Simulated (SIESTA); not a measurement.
# SbAs under changes of volume

One of the cells (26.599 Å³/atom); the others are scaled copies at fixed shape and fractional positions:

```
Sb As
1.0
     2.03271    1.17359    3.71659
    -2.03271    1.17359    3.71659
     0.00000   -2.34718    3.71659
Sb As
1 1
Direct
  0.77090 0.77090 0.77090
  0.22910 0.22910 0.22910
```

The cell is a database's computed one.

- Program: SIESTA 5.4.2
- Functional: LDA
- Potentials or basis: PseudoDojo 0.4 standard (LDA files)
- Basis: DZP (energy shift 0.003 Ry; two zetas on semicore shells)
- Grid cutoff: 500 Ry
- Energy shift: 0.003 Ry
- k mesh: 8 × 8 × 8
- Occupations: fermi-dirac, width 0.05 eV
- Spin: no spin polarisation

| volume (Å³/atom) | energy over the lowest point (meV/atom) | pressure (GPa) | largest force (eV/Å) |
| --- | --- | --- | --- |
| 25.003 | 5.42 | 2.3 | 0.740 |
| 25.535 | 0.24 | 0.8 | 0.598 |
| 26.067 | 0.00 | -0.6 | 0.463 |
| 26.599 | 4.22 | -1.9 | 0.336 |
| 27.131 | ? | ? | ? |
| 27.663 | 24.21 | -4.0 | 0.108 |
| 28.194 | 39.13 | -4.9 | 0.002 |

**Question.** What does the run at 27.131 Å³/atom give?

**Answer.** Energy over the lowest point 12.45 meV/atom; pressure -3.0 GPa; largest force 0.219 eV/Å.

Worked out: A Birch-Murnaghan fit of order 3 (a polynomial in V^(-2/3)) to the other rows has its minimum at 25.82 Å³/atom with B0 = V·E''(V) = 68 GPa and B' = 4.4 at fixed shape and positions, which overstates the stiffness. It gives 12.43 meV/atom at 27.131 Å³/atom, against the run's 12.45, and -dE/dV = -3.0 GPa, against -3.0.

Energies are extrapolated to zero smearing.

Caveats: the basis of atomic orbitals isn't converged, which shifts pressures, moduli and gaps.

Time and hardware: 7 timed runs behind this (LDA single point; inputs of 2 atoms) took 31 to 35 s of wall time each (median 33 s), on one thread of Arm Neoverse V1. Launch command of the longest: `siesta SbAs.fdf > SbAs.out 2>&1`. The hosts were shared, so the times are rough.
